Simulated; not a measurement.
Debugging a comparison of functionals at one structure of CdTe, space group P3_121 (the DFT code, driven from Python).

Notebook, run cell by cell (the value of a cell's last expression is shown):

**Cell 1**
```python
import dft as az
import pandas as pd
```

**Cell 2**
```python
lattice = az.Lattice.of(
    (4.624026, 0.0, 0.0),
    (-2.312013, 4.004524, 0.0),
    (0.0, 0.0, 10.500072),
)
sites = [
    ("Cd", (0.506117, 0.0, 1 / 3)),
    ("Cd", (0.0, 0.506117, 2 / 3)),
    ("Cd", (0.493883, 0.493883, 0.0)),
    ("Te", (0.502643, 0.0, 5 / 6)),
    ("Te", (0.0, 0.502643, 1 / 6)),
    ("Te", (0.497357, 0.497357, 0.5)),
]
system = az.Crystal(lattice=lattice)
for symbol, position in sites:
    system = system.atom(symbol, position)

system.resolved().tree()["lattice"]
```
Output:
```text
((4.624026, 0.0, 0.0), (-2.312013, 4.004524, 0.0), (0.0, 0.0, 10.500072))
```

**Cell 3**
```python
base = system.calculation().occupations("Fixed").kpoints(6, 6, 2).stress().band_table()

rows = []
for value in ["lda", "pbesol", "blyp"]:
    summary = base.functional(value).run().report
    rows.append((value, summary["free_energy_ev"] / len(summary["lattice"]["sites"]), summary["n_iterations"], sum(summary["stress_gpa"][i][i] for i in range(3)) / 3, summary["gap_by_band_count_ev"], summary["n_kpoints"]))
```
Output:
```text
DeckWarning: basis.ecutwfc = 420 eV, auto-derived from the records' recommended cutoffs: set by Cd (normal level)
RunWarning: iter 1: σ=0 fill of 54 bands saw a band overlap (occupied 7.9323 eV > unoccupied 7.8870 eV) — on an unconverged iterate often a transient of an unconverged empty band; one that stands at the close is told there (band_overlap_at_count); if the run fails to converge, the spectrum is likely genuinely metallic at σ=0 — use a smearing of finite width or the tetrahedron method (which not [...]
RunWarning: the bands overlap at the fill by count (54 filled at each k-point of a channel): the highest filled level, 7.881770 eV at k-index 1, stands 0.0505 eV over the lowest empty one, 7.831256 eV at k-index 0, so that a fill of the lowest levels lies lower and no gap is reported. A metal, or a carrier in a host's bands, wants a smearing of finite width or the tetrahedron method [...]
```

**Cell 4**
```python
table = pd.DataFrame(rows, columns=["functional", "F/atom (eV)", "iterations", "P (GPa)", "gap by band count (eV)", "k-points"])
table.round(5)
```
Output:
```text
  functional  F/atom (eV)  iterations  P (GPa)  gap by band count (eV)  k-points
0        lda  -7472.77421           7 -4.13081                -0.05051        14
1     pbesol  -7543.06606           7 -2.61045                -0.04684        14
2       blyp  -7634.01232           6  2.74584                -0.05346        14
```

No error stopped it. What is wrong with the input all the same?

The fault: fixed occupations, though the bands overlap at this level of theory. Mended:

```diff
--- before
+++ after
@@
 # %%
-base = system.calculation().occupations("Fixed").kpoints(6, 6, 2).stress().band_table()
+base = system.calculation().occupations("fermi_dirac", width=0.1).kpoints(6, 6, 2).stress()
 
@@
     summary = base.functional(value).run().report
-    rows.append((value, summary["free_energy_ev"] / len(summary["lattice"]["sites"]), summary["n_iterations"], sum(summary["stress_gpa"][i][i] for i in range(3)) / 3, summary["gap_by_band_count_ev"], summary["n_kpoints"]))
+    rows.append((value, summary["free_energy_ev"] / len(summary["lattice"]["sites"]), summary["n_iterations"], sum(summary["stress_gpa"][i][i] for i in range(3)) / 3, summary["n_kpoints"]))
 
 # %%
-table = pd.DataFrame(rows, columns=["functional", "F/atom (eV)", "iterations", "P (GPa)", "gap by band count (eV)", "k-points"])
+table = pd.DataFrame(rows, columns=["functional", "F/atom (eV)", "iterations", "P (GPa)", "k-points"])
 table.round(5)
```

The cells in order, each with its output:

(earlier cells as before)

In [3]:
```python
base = system.calculation().occupations("fermi_dirac", width=0.1).kpoints(6, 6, 2).stress()

rows = []
for value in ["lda", "pbesol", "blyp"]:
    summary = base.functional(value).run().report
    rows.append((value, summary["free_energy_ev"] / len(summary["lattice"]["sites"]), summary["n_iterations"], sum(summary["stress_gpa"][i][i] for i in range(3)) / 3, summary["n_kpoints"]))
```
```text
DeckWarning: basis.ecutwfc = 420 eV, auto-derived from the records' recommended cutoffs: set by Cd (normal level)
```

In [4]:
```python
table = pd.DataFrame(rows, columns=["functional", "F/atom (eV)", "iterations", "P (GPa)", "k-points"])
table.round(5)
```
Out [4]:
```text
  functional  F/atom (eV)  iterations  P (GPa)  k-points
0        lda  -7472.77554           7 -4.13093        14
1     pbesol  -7543.06742           7 -2.61497        14
2       blyp  -7634.01371           7  2.74051        14
```

BLYP can be off by several per cent in the lattices of metals, and by several GPa in the pressure at a fixed cell. For a metal this k-point mesh is coarse: on a finer one energies can move by several to tens of meV an atom and pressures by half a GPa or more, differences at one mesh by less. Pressure is positive in compression. The structure comes from a database of computed cells and needn't be a stable or known phase. Warnings are shown shortened and without file and line. Total energies of different functionals can't be compared; pressures, moments and gaps at this one structure can. The whole script took 28 s on 1 thread of Arm Neoverse V2, with other jobs on the host, peak memory 0.55 GiB.
